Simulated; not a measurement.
All numbers below come from DFT PBE, scalar-relativistic, plane waves, PAW. All cells share a 420 eV cutoff and Γ-centred k meshes spaced about 0.3 Å⁻¹ or finer (0.25 for metals, 2π included). Collinear spin where magnetic atoms keep a moment.

Relaxed structures of MnSi, with energies over the first row. Coordination counts Si atoms around Mn (those within 1.25 times the shortest such distance or 1.15 times the sum of covalent radii, 1.27 where that leaves under three).

```tsv
#	form	sites	V (Å³/atom)	coordination	ΔE (meV/atom)	moments
1	FeSi (B20) type, P2_13	Mn 4a; Si 4a	11.5	Mn 7	0	ferromagnetic moments up to 1.0 μB
2	MnP type, Pnma	Mn 4c; Si 4c	12.2	Mn 6	153	ferromagnetic moments up to 1.2 μB
```

A further structure, relaxed alike (no moments):

```yaml
crystal:
  lattice:
    - [2.79508, 0.00000, 0.00000]
    - [0.00000, 2.79508, 0.00000]
    - [0.00000, 0.00000, 2.79508]
  atoms:
    - { symbol: Mn, position: [0.50000, 0.50000, 0.50000] }
    - { symbol: Si, position: [0.00000, 0.00000, 0.00000] }
```

Q: Place it among the others.

A: It falls between rows 1 and 2, 138 meV/atom above row 1, with space group Pm-3m (No. 221) and 10.9 Å³/atom; it is of the caesium chloride type. Counting Si atoms around Mn, this cell has Mn 8 and row 1 has Mn 7. Mn has 8 Si at 2.42 Å and 6 Mn at 2.80 Å; Si is surrounded by 8 Mn at 2.42 Å and 6 Si at 2.80 Å.

For metals, differences of a few meV/atom aren't resolved. Another magnetic order may lie lower. Trial moments fell under 0.15 μB along the way in Pm-3m; another start might hold them. With atoms moved at random, row 1 came back. Row 2 and the further cell had no clear such test and can be saddle points. Row 1 has the structure into which a cell as deposited in COD relaxes.

Wall-clock times, where recorded: PBE cell relaxation (5 runs, 2 to 8 atoms), 3.5 s to 3.2 min each on one thread; PBE phonon run, 15 min on 3 threads. They ran on Intel Xeon 6975P-C (Granite Rapids). Launch command of the longest: `dft run input.yaml --threads 3 --pin off --max-ram 7680MiB --backend cpu --events-out ev --progress --plain --runs-dir out`. Each time covers all that its run computed. The hosts were shared, so the times are rough. The program was a development build.
